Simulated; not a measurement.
A (110) slab of CsAu (Pm-3m (No. 221)), 4 planes, outer planes CsAu (top) and CsAu (bottom), with 8 atoms (Cs4Au4) in a surface cell of A = 27.043 Å², as cut from the bulk:

```yaml
crystal:
  lattice:
    - [4.37288, 0.00000, 0.00000]
    - [0.00000, 6.18419, 0.00000]
    - [0.00000, 0.00000, 24.27628]
  atoms:
    - { symbol: Cs, position: [0.50000, 0.00000, 0.30894] }
    - { symbol: Au, position: [0.00000, 0.50000, 0.30894] }
    - { symbol: Cs, position: [0.50000, 0.50000, 0.43631] }
    - { symbol: Au, position: [0.00000, 0.00000, 0.43631] }
    - { symbol: Cs, position: [0.50000, 0.00000, 0.56369] }
    - { symbol: Au, position: [0.00000, 0.50000, 0.56369] }
    - { symbol: Cs, position: [0.50000, 0.50000, 0.69106] }
    - { symbol: Au, position: [0.00000, 0.00000, 0.69106] }
```

The calculation used DFT PBE, scalar-relativistic, plane waves, PAW. Plane waves to 420 eV, a k mesh through Γ of 6×5×1 on the computed 8-atom cell and Gaussian smearing (0.05 eV); no spin polarisation. The cell repeats along c with a dipole correction in the vacuum.

Against the same 8 atoms in the bulk, the slab as cut lies 0.436 eV higher and the relaxed slab 0.426 eV higher.

Problem. Work out the surface energy before and after relaxation.

Solution. The slab has two faces, so γ = (E_slab − N·E_bulk)/(2A), the mean of both. As cut: 0.436/(2 × 27.043) = 0.0081 eV/Å², and 1 eV/Å² = 16.02 J/m², so γ = 0.13 J/m². Relaxed: 0.426/(2 × 27.043) = 0.0079 eV/Å² = 0.13 J/m². Relaxation recovers 2 % of the cost of cutting.

Problem. What is the ideal work of this cut, per area?

Solution. Griffith's ideal work is 2γ: 0.26 J/m² if the new faces stay rigid, 0.25 J/m² if they relax. One thickness was run, 4 planes, so γ can still shift with it.

Wall-clock times, where recorded: PBE cell relaxation (2 atoms), 8.9 s on one thread of Intel Xeon at 2.5 GHz (Skylake/Cascade Lake); PBE single point (8 atoms), 46 s on one thread (processor not recorded); PBE relaxation (8 atoms), 2.6 min on one thread (processor not recorded). Each time covers all that its run computed. Some hosts were shared with other jobs. The program was a development build.
